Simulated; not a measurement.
# CoCN (R3m): further runs

The runs below take CoCN through band structure, single point, equation of state, with LDA, r2SCAN.

All numbers are computed with an electronic-structure code; they aren't measurements. Logs are shortened: lines on timing, memory, paths and dates and some standing lists are left out, and cuts for length are marked.

## (1) Starting point

Symmetry: R3m, No. 160, trigonal system. Conventional cell: a = 2.804 Å, b = 2.804 Å, c = 10.821 Å, α = 90.00°, β = 90.00°, γ = 120.00°. Co (site symmetry 3m) has 3 N at 1.99 Å and 3 C at 2.00 Å as nearest neighbours. N (site symmetry 3m) is surrounded by 1 C at 1.27 Å. Around C (site symmetry 3m) lie 1 N at 1.27 Å.

The cell comes from a database or a generator and needn't be the stable form of this composition.

## (2) Band structure, LDA, collinear spin, ferromagnetic start

input.yaml

```yaml
crystal:
  lattice:
    - [1.40198823, 0.809438282, 3.6070378002]
    - [-1.40198823, 0.809438282, 3.6070378002]
    - [0.0, -1.618876564, 3.6070378002]
  atoms:
    - { symbol: Co, position: [0.002505, 0.002505, 0.002505], spin: 2.0 }
    - { symbol: "N", position: [0.561834, 0.561834, 0.561834] }
    - { symbol: C, position: [0.44487767, 0.44487767, 0.44487767] }
hamiltonian:
  xc: lda
  pseudopotentials: { kind: paw }
magnetization:
  spin_polarized: true
kpoints:
  mp_grid: { grid: [11, 11, 11] }
  band_path:
    path:
      - [[0.0, 0.0, 0.0], [0.5, 0.0, 0.0], [0.5, 0.2002384827, -0.2002384827]]
      - [[0.7997615173, 0.5, 0.2002384827], [0.5, 0.5, 0.5], [0.0, 0.0, 0.0], [0.3501192413, 0.0, -0.3501192413]]
      - [[0.6498807587, 0.3501192413, 0.0], [0.5, 0.5, 0.0], [0.6498807587, 0.6498807587, 0.2002384827], [0.5, 0.5, 0.5]]
      - [[0.5, 0.0, 0.0], [0.7997615173, 0.3501192413, 0.3501192413]]
    npoints: 14
scf:
  occupations: { method: fermi_dirac, width: 0.05 }
  n_extra_bands: 7
output:
  forces: true
  stress: true
  eigenvalues: true
  fatbands: true
```

Potentials or basis: built-in PAW.

The run is started by

```bash
> dft run input.yaml --threads 2 --pin off --max-ram 5632MiB --backend cpu --events-out ev --progress --plain --runs-dir out
```

The log of the run:

```text
Warning: RAYON_NUM_THREADS=2 ignored (pool sized by the plan → 2); use --threads N
scf.n_extra_bands = 7 over 13 filled bands (N_el = 26.0): the run solves 20 bands
Engine: dft, x86_64-unknown-linux-gnu
Pseudopotentials: kind: paw
Pseudopotential: Co, paw, valence charge 17, recommended cutoff 420 eV (normal), Co.paw
Pseudopotential: N, paw, valence charge 5, recommended cutoff 420 eV (normal), N.paw
Pseudopotential: C, paw, valence charge 4, recommended cutoff 420 eV (normal), C.paw
Functional definition: SPW92
  exchange = slater_x
  correlation = pw_c
Crystal: 3 atoms, lattice volume = 24.560 Å³
Basis set: ecut = 420 eV, 499 PW (Γ)
Bands: 20, of which v1, the nominal top of the filled ones, is band 13 counted from 1 (12 counted from 0)
Symmetry: 6 space group operations
Space group: R3m (ITA 160), of the structure as read, at distance tolerance 2.9e-5 Å
Magnetic group: BNS 160.65 (UNI 1295), of the structure as read, at distance tolerance 2.9e-5 Å
k-points: 146 of 1331 (time reversal used)
Non-local potential: Co, projectors of the file, l = 0: 3, l = 1: 2, l = 2: 3, l = 3: 1
Non-local potential: N, projectors of the file, l = 0: 2, l = 1: 2, l = 2: 1
Non-local potential: C, projectors of the file, l = 0: 2, l = 1: 2, l = 2: 1
PAW form: soft (Blöchl's): semilocal exchange-correlation on the pseudo side does not see the compensation charge
PAW frozen core: Co, regenerated for the run's functional, and the local potential with it (the file was generated under x = pbe(κ = 0.804, μ = 0.2195149727645171), c = pbe(β = 0.06672455060314922))
PAW frozen core: N, regenerated for the run's functional, and the local potential with it (the file was generated under x = pbe(κ = 0.804, μ = 0.2195149727645171), c = pbe(β = 0.06672455060314922))
PAW frozen core: C, regenerated for the run's functional, and the local potential with it (the file was generated under x = pbe(κ = 0.804, μ = 0.2195149727645171), c = pbe(β = 0.06672455060314922))
PAW one-centre angular grid: Co, 590 points (default); XC on 64 Gauss nodes
PAW one-centre angular grid: N, 110 points (default); XC on 64 Gauss nodes
PAW one-centre angular grid: C, 110 points (default); XC on 64 Gauss nodes
Initial density: superposition of atomic densities (chi_scale 0.1, normalization cell, long waves kept (reshape's long-wave potential 0.02 eV rms))
Starting moments: Σ|m| = 2 μB on 1 of 3 sites
Initial wavefunctions: pseudopotential atomic-orbital guess
Functional: x = slater, c = lda
SCF iter   1: F=—  HF=-5678.274011 eV  |F-HF|=—  |Δ(HF+E_count)|=         —  Δρ=1.24e-1 (↑1.24e-1 ↓1.05e-1)  dr2=1.81e0  dr2_m=2.43e0  M=0.782 μB ∫|m|=0.808 μB  β_m=0.30  ethr=3.10e-3  ⟨swp⟩=5.8  Hψ=25349  notcnv=0  defer=44
Mixer restart at iter 1: flushing history
preconditioner: auto → none  [metal: Δε(μ)=0.004 eV  Ē_g=14.311 eV  σ=0.050 eV  W_gap=0.02  n_scr=8 (ndim 8)  ℏωp=31.8 eV  f_vac=0.000  D(μ)=2.78/eV (n_scr^D=34)  sad-step TF]
SCF iter   2: F=—  HF=-5678.307316 eV  |F-HF|=—  |Δ(HF+E_count)|=         —  Δρ=1.38e-1 (↑1.17e-1 ↓1.38e-1)  dr2=1.18e0  dr2_m=3.40e0  M=0.276 μB ∫|m|=0.314 μB  β_m=0.30  ethr=3.10e-3  ⟨swp⟩=2.0  Hψ=9311  notcnv=0  defer=317
Mixer restart at iter 2: flushing history
SCF iter   3: F=—  HF=-5678.584485 eV  |F-HF|=—  |Δ(HF+E_count)|=   2.77e-1  Δρ=1.04e-1 (↑1.04e-1 ↓9.51e-2)  dr2=2.72e-1  dr2_m=2.11e0  M=0.175 μB ∫|m|=0.217 μB  β_m=0.65  ethr=3.10e-3  ⟨swp⟩=2.3  Hψ=9107  notcnv=0  defer=475
SCF iter   4: F=—  HF=-5680.236503 eV  |F-HF|=—  |Δ(HF+E_count)|=    1.65e0  Δρ=1.23e-1 (↑9.22e-2 ↓1.23e-1)  dr2=1.02e1  dr2_m=8.54e-2  M=0.022 μB ∫|m|=0.038 μB  β_m=0.38  ethr=1.04e-3  ⟨swp⟩=3.0  Hψ=14944  notcnv=0  defer=481  recentre
SCF iter   5: F=—  HF=-5678.953374 eV  |F-HF|=—  |Δ(HF+E_count)|=    1.28e0  Δρ=2.93e-2 (↑2.93e-2 ↓6.01e-3)  dr2=1.10e-1  dr2_m=5.90e-2  M=0.022 μB ∫|m|=0.043 μB  β_m=0.40  ethr=1.04e-3  ⟨swp⟩=3.2  Hψ=14524  notcnv=0  defer=475
SCF iter   6: F=—  HF=-5678.938407 eV  |F-HF|=—  |Δ(HF+E_count)|=   1.50e-2  Δρ=6.99e-3 (↑5.97e-3 ↓6.99e-3)  dr2=3.99e-2  dr2_m=3.21e-4  M=0.002 μB ∫|m|=0.012 μB  β_m=0.36  ethr=4.24e-4  ⟨swp⟩=2.3  Hψ=10279  notcnv=0  defer=474
SCF iter   7: F=—  HF=-5678.930741 eV  |F-HF|=—  |Δ(HF+E_count)|=   7.67e-3  Δρ=3.46e-3 (↑1.03e-3 ↓3.46e-3)  dr2=2.21e-3  dr2_m=7.01e-4  M=0.003 μB ∫|m|=0.010 μB  β_m=0.60  ethr=1.53e-4  ⟨swp⟩=2.0  Hψ=7337  notcnv=0  defer=474
SCF iter   8: F=—  HF=-5678.930849 eV  |F-HF|=—  |Δ(HF+E_count)|=   1.08e-4  Δρ=5.03e-4 (↑3.96e-4 ↓5.03e-4)  dr2=6.99e-5  dr2_m=2.09e-5  M=0.000 μB ∫|m|=0.003 μB  β_m=0.68  ethr=8.49e-6  ⟨swp⟩=2.4  Hψ=8033  notcnv=0  defer=474
SCF iter   9: F=—  HF=-5678.930837 eV  |F-HF|=—  |Δ(HF+E_count)|=   1.26e-5  Δρ=1.62e-4 (↑9.36e-5 ↓1.62e-4)  dr2=5.90e-6  dr2_m=1.87e-6  M=0.000 μB ∫|m|=0.001 μB  β_m=0.65  ethr=2.69e-7  ⟨swp⟩=2.2  Hψ=8417  notcnv=0  defer=474
SCF iter  10: F=—  HF=-5678.930834 eV  |F-HF|=—  |Δ(HF+E_count)|=   2.25e-6  Δρ=5.73e-5 (↑5.73e-5 ↓2.43e-5)  dr2=3.95e-7  dr2_m=2.83e-7  M=-0.000 μB ∫|m|=0.000 μB  β_m=0.74  ethr=2.27e-8  ⟨swp⟩=2.1  Hψ=8739  notcnv=0  defer=474
SCF iter  11: F=—  HF=-5678.930835 eV  |F-HF|=—  |Δ(HF+E_count)|=   3.07e-7  Δρ=2.40e-5 (↑2.40e-5 ↓1.59e-5)  dr2=2.82e-7  dr2_m=2.16e-8  M=-0.000 μB ∫|m|=0.000 μB  β_m=0.75  ethr=1.52e-9  ⟨swp⟩=2.0  Hψ=8312  notcnv=0  defer=474
SCF iter  12: F=—  HF=-5678.930835 eV  |F-HF|=—  |Δ(HF+E_count)|=   8.31e-8  Δρ=8.16e-6 (↑8.16e-6 ↓5.35e-6)  dr2=3.11e-8  dr2_m=2.45e-9  M=-0.000 μB ∫|m|=0.000 μB  β_m=0.88  ethr=1.08e-9  ⟨swp⟩=1.6  Hψ=6545  notcnv=0  defer=474
SCF iter  13: F=—  HF=-5678.930835 eV  |F-HF|=—  |Δ(HF+E_count)|=   1.23e-8  Δρ=2.97e-6 (↑2.11e-6 ↓2.97e-6)  dr2=6.04e-9  dr2_m=1.20e-10  M=0.000 μB ∫|m|=0.000 μB  β_m=0.77  ethr=1.20e-10  ⟨swp⟩=2.3  Hψ=7739  notcnv=0  defer=474
SCF iter  14: F=-5678.930835 eV  HF=-5678.930835 eV  |F-HF|=1.04e-9  |Δ(HF+E_count)|=  3.94e-10  Δρ=1.33e-6 (↑1.33e-6 ↓1.07e-6)  dr2=1.14e-9  dr2_m=1.58e-11  M=0.000 μB ∫|m|=0.000 μB  ethr=2.32e-11  ⟨swp⟩=7.5  Hψ=23398  notcnv=0
SCF 1 converged in 14 iterations: F = -5678.930835 eV  dr2 = 1.14e-9
WARN: the starting moments were not kept: the SCF closed with an absolute magnetisation of 2.6e-6 μB, where they sum to 2 μB in size (1 site). That is at most 0.1 of that sum. Measured as dr2_m measures the in/out step, that magnetisation stands 3.6e-12 eV from none, at or under the dr2_threshold of 1.0e-7 eV: it is no larger than a step whose dr2_m would equal this threshold. The system may hold no moment; this SCF shows only that its start led to no more than that. To try another start: raise the starting moments (crystal.atoms[].spin, magnetization.per_species, magnetization.initial_magnetization, or on a non-collinear deck that types none of these the spinor_matrix: blocks that start its atoms; where the total moment is fixed, keep their sum and leave initial_magnetization as it is; typed ones take the place of any that the run laid by itself, positive ones on a crystal's lanthanoids without a Hubbard term where scf.initial_density.shell_occupations: [] is typed) or, if the notice of its spin-set hold's release reads "site moments contracting" or "site moments show no strong build", lengthen the hold (scf.mixing.spin_hold: { on: { confirm: 4 } }). Each may lead to a state that holds a moment. A second SCF, from the converged charge density, with the starting moments and any scf.initial_density.shell_occupations laid on it anew, would have followed, and was not run: the deck does not ask for one (magnetization.retry_lost_moments is false, the default). To let it run, set magnetization.retry_lost_moments: true and run the deck again, where that key's refused combinations let it; where memory then withholds it, that run's warning says so.
NSCF: frozen V_eff on 130 k-points
SCF converged after 14 iterations
Magnetization: 0.0000 μB (13.0000 up, 13.0000 down)
Absolute magnetization: 0.0000 μB (∫|ρ↑−ρ↓|, with the PAW one-centre terms)
Spin contamination: 0.0000 ħ² per cell (⟨S²⟩ above its minimum at these occupations)
Per-site moments (μB) at R_I (Å): [(-7.532187321381263e-9, 0.8218873767770645), (8.47339355938309e-7, 0.522059055312298), (-4.058103542011816e-7, 0.522059055312298)]
Free energy (F): -5678.930835 eV
Harris-Foulkes:  -5678.930835 eV  (|F-HF|=1.04e-9)
Internal energy: -5678.922249 eV  (E = F + TS)
E sigma→0 (E₀):  -5678.926542 eV
Entropy (-TS):   -0.008586 eV (-2.862 meV/atom)
Fermi energy:    13.365831 eV
--- Per-component energies (eV) ---
  E_band       = -294.747407
  E_kinetic    = 671.043870
  E_local      = -3716.708637  (includes V_loc(G=0)·N_el)
  E_nonlocal   = 535.132106
  E_hartree    = 1533.377504
  E_xc         = -263.064308
  E_vxc        = -337.679280  (∫ρ·V_xc dr)
  E_paw        = -1660.496741  (= ΣΔE_a)
  E_vpaw       = -513.288842  (= ΣTr[D̂ρ^β])
  E_aug_tail   = 0.000144  (compensation charges beyond the density's cutoff)
  E_ewald      = -2778.767313
  E_core_change = 0.561127  (= ΣΔE_core)
  E_smearing   = -0.008586  (= −TS)
  E_closure    = 0.000000  (closes the sum)
  Σ components = -5678.930835   (vs F -5678.930835, Δ=0.00e0)
--- Forces (eV/Å), atoms counted from 1 ---
  atom   1  Co    -0.00000000    -0.00000000    -0.09363484
  atom   2  N      0.00000000    -0.00000000     0.06365866
  atom   3  C     -0.00000000     0.00000000     0.02998151
  max |Σ_I F_I| component: 5.33e-6 eV/Å
--- Stress (GPa, compression-positive) ---
      -16.604649       0.000000       0.000000
        0.000000     -16.604649      -0.000000
        0.000000      -0.000000     -19.335022
  P = ⅓ Tr σ = -17.5148 GPa (-175.148 kbar)
--- Band table (eV; the first three rows and the last of 292) ---
  k-point 0 ↑: bands = ["-81.0651", "-44.7747", "-44.7747", "-44.6764", "-5.9664", "4.0596", "5.0335", "9.8824", "9.8824", "11.1402", "11.1402", "11.9201", "11.9371", "11.9371", "19.7854", "19.7854", "23.4252", "24.1996", "27.6321", "32.0360"]
  k-point 1 ↑: bands = ["-81.0644", "-44.7810", "-44.7762", "-44.6755", "-5.8574", "4.0394", "5.1182", "9.7466", "9.7476", "10.5756", "11.0101", "11.9160", "12.2897", "12.4179", "19.3330", "19.5165", "23.6832", "24.7537", "27.4868", "30.0286"]
  k-point 2 ↑: bands = ["-81.0627", "-44.7978", "-44.7803", "-44.6732", "-5.5501", "3.9840", "5.3317", "8.8402", "9.3238", "10.4417", "11.1389", "11.9507", "12.8457", "12.9116", "18.3219", "18.7985", "24.2794", "25.7399", "27.1879", "28.1227"]
  k-point 145 ↓: bands = ["-81.0643", "-44.7810", "-44.7762", "-44.6771", "-5.3839", "0.9842", "8.2173", "8.5176", "9.1242", "11.3995", "11.8526", "11.9059", "13.9883", "14.0326", "17.7954", "17.9917", "20.9818", "25.5553", "28.3067", "28.9962"]
```

It took 20 s on 2 threads of AMD EPYC 7R43 (Zen 3), shared host; peak memory 0.49 GiB.

Results:

```
Free energy            : -5678.9308 eV
Pressure               : -17.5 GPa
Largest force          : 0.094 eV/Å
Band gap on the k mesh : none (metal or under the smearing width)
Net moment             : 0.00 μB per cell
Absolute moment        : 0.00 μB per cell
```

Forces in eV/Å, atoms in the order of the input:
```
Co   0.000  0.000 -0.094
N    0.000  0.000  0.064
C    0.000  0.000  0.030
```

Stress tensor (GPa, compression positive):
```
-16.60   0.00   0.00
  0.00 -16.60   0.00
  0.00   0.00 -19.34
```

Levels at the corners of the path, in eV from the Fermi level:
Spin up:
```tsv
point	band 10	band 11	band 12	band 13	band 14	band 15	band 16	band 17
Γ	-2.23	-2.23	-1.45	-1.43	-1.43	6.42	6.42	10.06
L	-2.36	-0.71	-0.48	0.09	0.66	1.74	2.60	9.71
B1	-3.14	-2.10	-0.94	-0.36	0.37	2.62	3.94	11.05
B	-3.14	-2.10	-0.94	-0.36	0.37	2.62	3.94	11.05
Z	-2.00	-1.43	-1.43	0.75	0.75	4.62	4.62	7.15
Γ	-2.23	-2.23	-1.45	-1.43	-1.43	6.42	6.42	10.06
X	-3.09	-1.97	-0.76	-0.42	0.12	2.86	3.52	11.52
Q	-3.09	-1.97	-0.76	-0.42	0.12	2.86	3.52	11.52
F	-4.06	-2.58	-1.67	-0.70	0.44	3.26	6.18	9.60
P1	-3.43	-1.65	-1.60	-0.70	0.36	3.03	5.33	9.72
Z	-2.00	-1.43	-1.43	0.75	0.75	4.62	4.62	7.15
L	-2.36	-0.71	-0.48	0.09	0.66	1.74	2.60	9.71
P	-3.43	-1.65	-1.60	-0.70	0.36	3.03	5.33	9.72
```
Spin down:
| point | band 9 | band 10 | band 11 | band 12 | band 13 | band 14 | band 15 | band 16 | band 17 | band 18 |
| --- | --- | --- | --- | --- | --- | --- | --- | --- | --- | --- |
| Γ | -3.48 | -2.23 | -2.23 | -1.45 | -1.43 | -1.43 | 6.42 | 6.42 | 10.06 | 10.83 |
| L | -5.18 | -2.36 | -0.71 | -0.48 | 0.09 | 0.66 | 1.74 | 2.60 | 9.71 | 11.37 |
| B1 | -6.18 | -3.14 | -2.10 | -0.94 | -0.36 | 0.37 | 2.62 | 3.94 | 11.05 | 13.06 |
| B | -6.18 | -3.14 | -2.10 | -0.94 | -0.36 | 0.37 | 2.62 | 3.94 | 11.05 | 13.06 |
| Z | -4.14 | -2.00 | -1.43 | -1.43 | 0.75 | 0.75 | 4.62 | 4.62 | 7.15 | 12.05 |
| Γ | -3.48 | -2.23 | -2.23 | -1.45 | -1.43 | -1.43 | 6.42 | 6.42 | 10.06 | 10.83 |
| X | -6.31 | -3.09 | -1.97 | -0.76 | -0.42 | 0.12 | 2.86 | 3.52 | 11.52 | 12.18 |
| Q | -6.31 | -3.09 | -1.97 | -0.76 | -0.42 | 0.12 | 2.86 | 3.52 | 11.52 | 12.18 |
| F | -4.08 | -4.06 | -2.58 | -1.67 | -0.70 | 0.44 | 3.26 | 6.18 | 9.60 | 10.84 |
| P1 | -4.60 | -3.43 | -1.65 | -1.60 | -0.70 | 0.36 | 3.03 | 5.33 | 9.72 | 11.43 |
| Z | -4.14 | -2.00 | -1.43 | -1.43 | 0.75 | 0.75 | 4.62 | 4.62 | 7.15 | 12.05 |
| L | -5.18 | -2.36 | -0.71 | -0.48 | 0.09 | 0.66 | 1.74 | 2.60 | 9.71 | 11.37 |
| P | -4.60 | -3.43 | -1.65 | -1.60 | -0.70 | 0.36 | 3.03 | 5.33 | 9.72 | 11.43 |

Caveat: the starting moments collapsed, and a magnetic state may lie lower; the pressure holds a Pulay correction of +0.8 GPa for the finite cutoff; the PAW data sets come from PBE, with cores solved anew for the run's functional, which leaves a small shift of forces and pressure; the starting moments weren't kept. With open d or f shells a metallic result of LDA can be an artefact of self-interaction; +U or a hybrid may open a gap.

## (3) Single point, LDA, collinear spin, ferromagnetic start, 7.70 Å³/atom (volume scaled by 0.94)

input.yaml

```yaml
crystal:
  lattice:
    - [1.3733681947, 0.7929144969, 3.5334041227]
    - [-1.3733681947, 0.7929144969, 3.5334041227]
    - [0.0, -1.5858289938, 3.5334041227]
  atoms:
    - { symbol: Co, position: [0.002505, 0.002505, 0.002505], spin: 2.0 }
    - { symbol: "N", position: [0.561834, 0.561834, 0.561834] }
    - { symbol: C, position: [0.44487767, 0.44487767, 0.44487767] }
hamiltonian:
  xc: lda
  pseudopotentials: { kind: paw }
magnetization:
  spin_polarized: true
kpoints:
  mp_grid: { grid: [11, 11, 11] }
scf:
  occupations: { method: fermi_dirac, width: 0.05 }
output:
  forces: true
  stress: true
  eigenvalues: true
```

Potentials or basis: built-in PAW.

The run is started by

```bash
> dft run input.yaml --threads 2 --pin off --max-ram 5632MiB --backend cpu --events-out ev --progress --plain --runs-dir out
```

Run time: 11 s. Hardware: 2 threads of AMD EPYC 7R43 (Zen 3), shared host; peak memory 0.46 GiB.

The run converged. Its results:

```
Free energy            : -5679.0122 eV
Pressure               : 0.8 GPa
Largest force          : 1.329 eV/Å
Band gap on the k mesh : none (metal or under the smearing width)
Net moment             : 0.00 μB per cell
Absolute moment        : 0.00 μB per cell
```

Caveat: the starting moments collapsed, and a magnetic state may lie lower; the pressure holds a Pulay correction of +0.9 GPa for the finite cutoff; the PAW data sets come from PBE, with cores solved anew for the run's functional, which leaves a small shift of forces and pressure; forces of over 1 eV/Å show positions far from the minimum, so gaps and moduli don't describe the material at rest; the starting moments weren't kept.

## (4) Single point, LDA, collinear spin, ferromagnetic start, 7.86 Å³/atom (volume scaled by 0.96)

input.yaml, as its differences from that of step 3:

```diff
@@ -2,5 +2,5 @@
   lattice:
-    - [1.3733681947, 0.7929144969, 3.5334041227]
-    - [-1.3733681947, 0.7929144969, 3.5334041227]
-    - [0.0, -1.5858289938, 3.5334041227]
+    - [1.3830401204, 0.7984985858, 3.5582880702]
+    - [-1.3830401204, 0.7984985858, 3.5582880702]
+    - [0.0, -1.5969971716, 3.5582880702]
   atoms:
```

The run is started by

```bash
> dft run input.yaml --threads 2 --pin off --max-ram 5632MiB --backend cpu --events-out ev --progress --plain --runs-dir out
```

Run time: 9.3 s. Hardware: 2 threads of AMD EPYC 7R43 (Zen 3), shared host; peak memory 0.47 GiB.

It converged, with:

```
Free energy            : -5679.0041 eV
Pressure               : -6.0 GPa
Largest force          : 0.885 eV/Å
Band gap on the k mesh : none (metal or under the smearing width)
Net moment             : 0.00 μB per cell
Absolute moment        : 0.00 μB per cell
```

Caveat: the starting moments collapsed, and a magnetic state may lie lower; the pressure holds a Pulay correction of +0.9 GPa for the finite cutoff; the PAW data sets come from PBE, with cores solved anew for the run's functional, which leaves a small shift of forces and pressure; the starting moments weren't kept.

## (5) Single point, LDA, collinear spin, ferromagnetic start, 8.02 Å³/atom (volume scaled by 0.98)

input.yaml, as its differences from that of step 4:

```diff
@@ -2,5 +2,5 @@
   lattice:
-    - [1.3830401204, 0.7984985858, 3.5582880702]
-    - [-1.3830401204, 0.7984985858, 3.5582880702]
-    - [0.0, -1.5969971716, 3.5582880702]
+    - [1.3925786295, 0.8040056466, 3.5828287634]
+    - [-1.3925786295, 0.8040056466, 3.5828287634]
+    - [0.0, -1.6080112932, 3.5828287634]
   atoms:
```

The run is started by

```bash
> dft run input.yaml --threads 2 --pin off --max-ram 5632MiB --backend cpu --events-out ev --progress --plain --runs-dir out
```

It took 14 s on 2 threads of AMD EPYC 7R43 (Zen 3), shared host; peak memory 0.45 GiB.

Results (log left out):

* Free energy: -5678.9763 eV
* Pressure: -12.1 GPa
* Largest force: 0.463 eV/Å
* Band gap on the k mesh: none (metal or under the smearing width)
* Net moment: 0.00 μB per cell
* Absolute moment: 0.00 μB per cell

Caveat: the starting moments collapsed, and a magnetic state may lie lower; the pressure holds a Pulay correction of +0.9 GPa for the finite cutoff; the PAW data sets come from PBE, with cores solved anew for the run's functional, which leaves a small shift of forces and pressure; the starting moments weren't kept.

## (6) Single point, LDA, collinear spin, ferromagnetic start, 8.19 Å³/atom

input.yaml, as its differences from that of step 5:

```diff
@@ -2,5 +2,5 @@
   lattice:
-    - [1.3925786295, 0.8040056466, 3.5828287634]
-    - [-1.3925786295, 0.8040056466, 3.5828287634]
-    - [0.0, -1.6080112932, 3.5828287634]
+    - [1.40198823, 0.809438282, 3.6070378002]
+    - [-1.40198823, 0.809438282, 3.6070378002]
+    - [0.0, -1.618876564, 3.6070378002]
   atoms:
```

Potentials or basis: built-in PAW.

The run is started by

```bash
> dft run input.yaml --threads 2 --pin off --max-ram 5632MiB --backend cpu --events-out ev --progress --plain --runs-dir out
```

Wall time 11 s (2 threads of AMD EPYC 7R43 (Zen 3), shared host); peak memory 0.47 GiB.

The run converged. Its results:

| Quantity | Value |
| --- | --- |
| Free energy | -5678.9308 eV |
| Pressure | -17.5 GPa |
| Largest force | 0.094 eV/Å |
| Band gap on the k mesh | none (metal or under the smearing width) |
| Net moment | 0.00 μB per cell |
| Absolute moment | 0.00 μB per cell |

Caveat: the starting moments collapsed, and a magnetic state may lie lower; the pressure holds a Pulay correction of +0.8 GPa for the finite cutoff; the PAW data sets come from PBE, with cores solved anew for the run's functional, which leaves a small shift of forces and pressure; the starting moments weren't kept.

(Part 1 of 2 ends here.)
